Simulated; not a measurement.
HgPd: one input, then a changed one

The cell comes from COD entry 1537801, which wasn't checked; take it as a given geometry.

First run: DFT, PBE, all-electron LAPW, non-relativistic.

Command: `dft run input.yaml --threads 1 --pin off --max-ram 2048MiB --backend cpu --events-out ev --progress --plain --runs-dir out` The run took 18 s on 1 thread of AMD EPYC 9R45 96-Core Processor (Zen 5), with other jobs on the host, peak memory 0.65 GiB.

```yaml
crystal:
  lattice:
    - [3.0299525574, 0.0, 0.0]
    - [0.0, 3.0299525574, 0.0]
    - [0.0, 0.0, 3.692]
  atoms:
    - { symbol: Hg, position: [0.0, 0.0, 0.0] }
    - { symbol: Pd, position: [0.5, 0.5, 0.5] }
kpoints:
  mp_grid: { grid: [11, 11, 9] }
  band_path:
    path:
      - [0.0, 0.0, 0.0]
      - [0.0, 0.5, 0.0]
      - [0.5, 0.5, 0.0]
      - [0.0, 0.0, 0.0]
      - [0.0, 0.0, 0.5]
      - [0.0, 0.5, 0.5]
      - [0.5, 0.5, 0.5]
      - [0.0, 0.0, 0.5]
      - [0.0, 0.5, 0.0]
    npoints: 5
scf:
  occupations: { method: fermi_dirac, width: 0.05 }
hamiltonian:
  xc: pbe
  pseudopotentials:
    kind: all_electron
    lapw: { basis_error: 0.0005 }
    relativity: none
output:
  forces: true
  stress: true
  eigenvalues: true
```

Result: converged; pressure 22.8 GPa; no gap on the k mesh; 10 SCF iterations.

Spin polarisation is left out, and whether a magnetic state lies lower isn't shown here.

No spin–orbit coupling, which matters for the heavy atoms here.

A second input differs as follows:

```diff
@@ -23,4 +23,5 @@
 scf:
   occupations: { method: fermi_dirac, width: 0.05 }
+  max_iter: 3
 hamiltonian:
   xc: pbe
```

Q: What is wrong with it, and what does the program do?

A: The fault is too few SCF iterations. The run did not converge (3 SCF iterations). The log ends:
```
k-points: 105 of 1089
Non-local potential: Hg, projectors of the file, none
Non-local potential: Pd, projectors of the file, none
Initial density: superposition of atomic densities (chi_scale 0.1, normalization cell, long waves kept (reshape's long-wave potential 0.00 eV rms))
Initial wavefunctions: plane waves of lowest kinetic energy (no species holds an atomic orbital)
Functional: x = pbe(κ = 0.804, μ = 0.2195149727645171), c = pbe(β = 0.06672455060314922)
iter 1 solved again at ethr=9.69e-4 eV; its pass at ethr=1.00e-1 eV (dr2=6.97e-1 eV) is discarded
SCF iter   1: F=—  HF=-635460.071755 eV  |F-HF|=—  |Δ(HF+E_count)|=         —  Δρ=4.25e-2  dr2=6.98e-1  ethr=9.69e-4  ⟨swp⟩=2.2  Hψ=26842  notcnv=0
preconditioner: auto → Kerker (q_TF=auto, 3.093 Å⁻¹)  [metal: Δε(μ)=0.095 eV  Ē_g=16.120 eV  σ=0.050 eV  W_gap=0.39  n_scr=18 (ndim 8)  ℏωp=29.9 eV  f_vac=0.015  D(μ)=0.33/eV (n_scr^D=0)]
SCF iter   2: F=—  HF=-635459.735882 eV  |F-HF|=—  |Δ(HF+E_count)|=   3.36e-1  Δρ=1.97e-2  dr2=2.54e-1  ethr=9.69e-4  ⟨swp⟩=3.0  Hψ=13428  notcnv=0
SCF iter   3: F=—  HF=-635459.093801 eV  |F-HF|=—  |Δ(HF+E_count)|=   6.42e-1  Δρ=9.92e-3  dr2=2.99e-2  ethr=3.53e-4  ⟨swp⟩=2.3  Hψ=14024  notcnv=0
Error: did not converge after 3 iterations: dr2 = 2.99e-2 (threshold 1.00e-7), under the density mixer `msr1`, which `scf.mixing.algorithm: auto` chose by the deck's other keys (type `scf.mixing.algorithm: msr1` to keep it); raise `scf.max_iter`, which need not help a stalled SCF, or adjust the mixing (`scf.mixing`) or, under a smearing, its width (`scf.occupations.width`, in either direction: another width is another result); this SCF holds its density and magnetisation to the symmetry operations that it keeps, and cannot end on a state that breaks one of them: if the state sought breaks one, re-run with `crystal.symmetry.detect: false`, without `crystal.symmetry.time_reversal: true`, on a non-collinear deck whose state breaks time reversal, with `crystal.symmetry.time_reversal: false` beside it (there exact exchange or a DFT+U term alone can polarise the run; a magnetic state wants starting moments), where the deck allows it (that run may end on another state, and need not converge either) — the other mixer that `auto` picks from is left to try (`scf.mixing.algorithm: broyden`); it can need more iterations, either can converge an SCF that the other leaves open, and the two can end on different states; the input reference at `scf.mixing.algorithm` says more, and from which start to try it
```
